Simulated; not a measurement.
BiClO: the effect of functional

The system is BiClO.

```xyz
6
Lattice="3.8855 0.0000 0.0000 0.0000 3.8855 0.0000 0.0000 0.0000 7.3489" Properties=species:S:1:pos:R:3 pbc="T T T"
Bi    0.0000    1.9428    4.9308
Bi    1.9428    0.0000    2.4181
Cl    1.9428    0.0000    6.2671
Cl    0.0000    1.9428    1.0818
O     1.9428    1.9428    3.6745
O     0.0000    0.0000    3.6745
```

Alike in all runs:

| Property | Result |
| --- | --- |
| Program | unnamed code |
| Task | band structure |
| Potentials or basis | built-in PAW |
| k mesh | 7 × 7 × 4 |
| Occupations | fermi-dirac, width 0.05 eV |
| Spin | no spin polarisation |

Question: One run gave: gap on the mesh 3.05 eV; pressure 1.3 GPa; largest force 0.04 eV/Å. Which functional did it use?
A. LDA
B. PBEsol
C. r2SCAN

Answer: C.

```csv
functional,cutoff,gap on the mesh (eV),pressure (GPa),largest force (eV/Å)
LDA,420 eV (not typed: the program's choice for these potentials),2.49,-3.1,0.12
PBEsol,420 eV (not typed: the program's choice for these potentials),2.52,-0.2,0.10
r2SCAN,500 eV (not typed: the program's choice for these potentials),3.05,1.3,0.04
```

Caveats: spin-orbit coupling is left out, which as a rule narrows the gap of such compounds by several tenths of an eV; the PAW data sets come from PBE, with cores solved anew for the run's functional, which leaves a small shift of forces and pressure.

Runs at the PBE level aren't shown here.

Wall times with 6 atoms in the input: PBEsol band structure, 13 s; LDA band structure, 17 s; r2SCAN band structure, 24 s. They ran on 2 threads of Arm Neoverse V2. Launch command: `dft run input.yaml --threads 2 --pin off --max-ram 5632MiB --backend cpu --events-out ev --progress --plain --runs-dir out`. Each time covers all that its run computed. The hosts were shared, and the program was a development build.
